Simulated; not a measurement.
# SiC (Moissanite 3C) (F-43m): band structure with PBE

Aim: the band structure of SiC (Moissanite 3C) with PBE.

All numbers are computed with an electronic-structure code; they aren't measurements. Logs are shortened: lines on timing, memory, paths and dates and some standing lists are left out, and cuts for length are marked.

**What was measured.**

From “Insight into the structural, elastic and electronic properties of a new orthorhombic 6O-SiC polytype”, 2020, pmc:7200658, for a bulk crystal of SiC: band gap 2.4 eV (indirect).

The runs below are set against these values where they give the same quantity.

**1. The structure**

Symmetry: F-43m, No. 216, cubic system. The conventional cell has a = 4.358 Å, b = 4.358 Å, c = 4.358 Å, α = 90.00°, β = 90.00°, γ = 90.00°. Si (site symmetry -43m) has 4 C at 1.89 Å as nearest neighbours. C (site symmetry -43m) has 4 Si at 1.89 Å as nearest neighbours.

**2. Band structure, PBE**

input.yaml

```yaml
crystal:
  lattice:
    - [0.0, 2.179, 2.179]
    - [2.179, 0.0, 2.179]
    - [2.179, 2.179, 0.0]
  atoms:
    - { symbol: Si, position: [0.0, 0.0, 0.0] }
    - { symbol: C, position: [0.75, 0.75, 0.75] }
hamiltonian:
  xc: pbe
  pseudopotentials: { kind: paw }
kpoints:
  mp_grid: { grid: [10, 10, 10] }
  band_path:
    path:
      - [[0.0, 0.0, 0.0], [0.5, 0.0, 0.5], [0.5, 0.25, 0.75], [0.375, 0.375, 0.75], [0.0, 0.0, 0.0], [0.5, 0.5, 0.5], [0.625, 0.25, 0.625], [0.5, 0.25, 0.75], [0.5, 0.5, 0.5], [0.375, 0.375, 0.75]]
      - [[0.625, 0.25, 0.625], [0.5, 0.0, 0.5]]
    npoints: 14
scf:
  occupations: { method: fermi_dirac, width: 0.05 }
  n_extra_bands: 6
output:
  forces: true
  stress: true
  eigenvalues: true
  fatbands: false
```

Potentials or basis: built-in PAW.

Run with:

```
$ dft run input.yaml --threads 2 --pin off --max-ram 5632MiB --backend cpu --events-out ev --progress --plain --runs-dir out
```

Log:

```text
Warning: RAYON_NUM_THREADS=2 ignored (pool sized by the plan → 2); use --threads N
scf.n_extra_bands = 6 over 4 filled bands (N_el = 8.0): the run solves 10 bands
Engine: dft, aarch64-unknown-linux-gnu
Pseudopotentials: kind: paw
Pseudopotential: Si, paw, valence charge 4, recommended cutoff 420 eV (normal), Si.paw
Pseudopotential: C, paw, valence charge 4, recommended cutoff 420 eV (normal), C.paw
Functional definition: PBE
  parameter kappa = 0.804
  parameter beta = 0.06672455060314922
  exchange = pbe_x(kappa = kappa, mu = beta*pi^2/3)
  correlation = pbe_c(beta = beta)
Crystal: 2 atoms, lattice volume = 20.692 Å³
Basis set: ecut = 420 eV, 411 PW (Γ), exchange–correlation on 48×48×48 points (8 copies of the dense FFT grid, shifted against one another)
Bands: 10, of which v1, the nominal top of the filled ones, is band 4 counted from 1 (3 counted from 0)
Symmetry: 24 space group operations
Space group: F-43m (ITA 216), of the structure as read, at distance tolerance 2.7e-5 Å
k-points: 47 of 1000 (time reversal used)
Non-local potential: Si, projectors of the file, l = 0: 2, l = 1: 2, l = 2: 2
Non-local potential: C, projectors of the file, l = 0: 2, l = 1: 2, l = 2: 1
PAW form: soft (Blöchl's): semilocal exchange-correlation on the pseudo side does not see the compensation charge
PAW one-centre angular grid: Si, 110 points (default); XC on 64 Gauss nodes
PAW one-centre angular grid: C, 110 points (default); XC on 64 Gauss nodes
Initial density: superposition of atomic densities (neutral atoms: chi_scale 0, normalization atom), corrected by the library's trained network
Initial wavefunctions: pseudopotential atomic-orbital guess
Functional: x = pbe(κ = 0.804, μ = 0.2195149727645171), c = pbe(β = 0.06672455060314922)
SCF iter   1: F=—  HF=-887.157026 eV  |F-HF|=—  |Δ(HF+E_count)|=         —  Δρ=2.29e-3  dr2=1.12e-3  ethr=1.77e-3  ⟨swp⟩=5.9  Hψ=3476  notcnv=0
preconditioner: auto → none  [insulator: Δε(μ)=1.336 eV  Ē_g=16.251 eV  σ=0.050 eV  W_gap=1.00  n_scr=0 (ndim 8)  ℏωp=23.1 eV  f_vac=0.000  D(μ)=0.00/eV (n_scr^D=0)  ε∞_Penn≈3.0]
SCF iter   2: F=—  HF=-887.156951 eV  |F-HF|=—  |Δ(HF+E_count)|=   7.45e-5  Δρ=8.74e-4  dr2=1.03e-4  ethr=1.40e-5  ⟨swp⟩=1.9  Hψ=974  notcnv=0  defer=27
SCF iter   3: F=—  HF=-887.156955 eV  |F-HF|=—  |Δ(HF+E_count)|=   3.97e-6  Δρ=3.66e-4  dr2=6.87e-6  ethr=1.29e-6  ⟨swp⟩=2.2  Hψ=560  notcnv=0  defer=27
SCF iter   4: F=—  HF=-887.156988 eV  |F-HF|=—  |Δ(HF+E_count)|=   3.26e-5  Δρ=4.63e-5  dr2=4.46e-7  ethr=8.59e-8  ⟨swp⟩=2.1  Hψ=582  notcnv=0  defer=27
iter 5 did not close the SCF: its close was put off for the readings that it lacked (scf_convergence_deferred on its scf_iter line)
SCF iter   5: F=-887.156988 eV  HF=-887.156988 eV  |F-HF|=1.61e-9  |Δ(HF+E_count)|=   6.16e-8  Δρ=3.10e-6  dr2=9.21e-10  ethr=5.58e-9  ⟨swp⟩=2.4  Hψ=571  notcnv=0  defer=27
SCF iter   6: F=-887.156988 eV  HF=-887.156988 eV  |F-HF|=4.57e-11  |Δ(HF+E_count)|=   1.96e-9  Δρ=4.24e-7  dr2=1.71e-11  ethr=1.15e-11  ⟨swp⟩=4.6  Hψ=1922  notcnv=0
SCF 1 converged in 6 iterations: F = -887.156988 eV  dr2 = 1.71e-11
NSCF: frozen V_eff on 142 k-points
SCF converged after 6 iterations
Free energy (F): -887.156988 eV
Harris-Foulkes:  -887.156988 eV  (|F-HF|=4.57e-11)
Internal energy: -887.156988 eV  (E = F + TS)
E sigma→0 (E₀):  -887.156988 eV
Entropy (-TS):   -0.000000 eV (-0.000 meV/atom)
Fermi energy:    10.178744 eV
--- Per-component energies (eV) ---
  E_band       = 28.694760
  E_kinetic    = 135.723466
  E_local      = -104.408727  (includes V_loc(G=0)·N_el)
  E_nonlocal   = 51.849445
  E_hartree    = 32.057429
  E_xc         = -105.503257
  E_vxc        = -109.369886  (∫ρ·V_xc dr)
  E_paw        = -612.091573  (= ΣΔE_a)
  E_vpaw       = -9.214387  (= ΣTr[D̂ρ^β])
  E_aug_tail   = 0.000011  (compensation charges beyond the density's cutoff)
  E_ewald      = -284.783780
  E_smearing   = -0.000000  (= −TS)
  E_closure    = 0.000000  (closes the sum)
  Σ components = -887.156988   (vs F -887.156988, Δ=0.00e0)
--- Forces (eV/Å), atoms counted from 1 ---
  atom   1  Si    -0.00000000     0.00000000    -0.00000000
  atom   2  C      0.00000000    -0.00000000     0.00000000
  max |Σ_I F_I| component: 1.85e-16 eV/Å
--- Stress (GPa, compression-positive) ---
        3.270190      -0.000000      -0.000000
       -0.000000       3.270190       0.000000
       -0.000000       0.000000       3.270190
  P = ⅓ Tr σ = 3.2702 GPa (32.702 kbar)
--- Band table (eV; the first three rows and the last of 47) ---
  k-point 0: bands = ["-5.9243", "9.4796", "9.4796", "9.4796", "15.6933", "16.7893", "16.7893", "16.7893", "23.9715", "23.9715"]
  k-point 1: bands = ["-5.7288", "8.4712", "9.3460", "9.3460", "15.9607", "17.0320", "17.0320", "17.0581", "23.0297", "23.0297"]
  k-point 2: bands = ["-5.1514", "6.3515", "9.0392", "9.0392", "15.6774", "17.3902", "17.3902", "18.2526", "22.3694", "22.3694"]
  k-point 46: bands = ["-0.6988", "2.3441", "4.6856", "4.9084", "14.1642", "17.5362", "19.5053", "20.6798", "23.6800", "26.9800"]
```

Run time: 1.2 s. Hardware: 2 threads of Arm Neoverse V2, shared host; peak memory 0.26 GiB.

What came out:

| Quantity | Value |
| --- | --- |
| Free energy | -887.1570 eV |
| Pressure | 3.3 GPa |
| Band gap on the k mesh | 1.36 eV, indirect (least direct gap 4.55 eV) |
| Band gap along the path | 1.36 eV, indirect (least direct gap 4.55 eV) |

Levels at the corners of the path, in eV from the valence-band top:
```tsv
point	band 1	band 2	band 3	band 4	band 5	band 6	band 7	band 8
Γ	-15.40	0.00	0.00	0.00	6.21	7.31	7.31	7.31
X	-10.38	-7.80	-3.19	-3.19	1.36	4.33	14.02	14.02
W	-10.15	-7.02	-4.99	-4.68	5.21	9.44	9.46	9.77
K	-10.39	-7.27	-5.54	-2.59	3.11	7.77	11.84	12.45
Γ	-15.40	0.00	0.00	0.00	6.21	7.31	7.31	7.31
L	-11.84	-8.53	-1.05	-1.05	5.43	7.23	7.23	10.04
U	-10.39	-7.27	-5.54	-2.59	3.11	7.77	11.84	12.45
W	-10.15	-7.02	-4.99	-4.68	5.21	9.44	9.46	9.77
L	-11.84	-8.53	-1.05	-1.05	5.43	7.23	7.23	10.04
K	-10.39	-7.27	-5.54	-2.59	3.11	7.77	11.84	12.45
U	-10.39	-7.27	-5.54	-2.59	3.11	7.77	11.84	12.45
X	-10.38	-7.80	-3.19	-3.19	1.36	4.33	14.02	14.02
```

**3. How close it comes**

Step 2. A measured gap of SiC is 2.4 eV (indirect; quoted in “Insight into the structural, elastic and electronic properties of a new orthorhombic 6O-SiC polytype”, 2020, pmc:7200658); the calculated 1.36 eV misses it by -1.04 eV. The value is that of PBE, without temperature or zero-point motion. Semilocal functionals fall short of measured gaps as a rule.
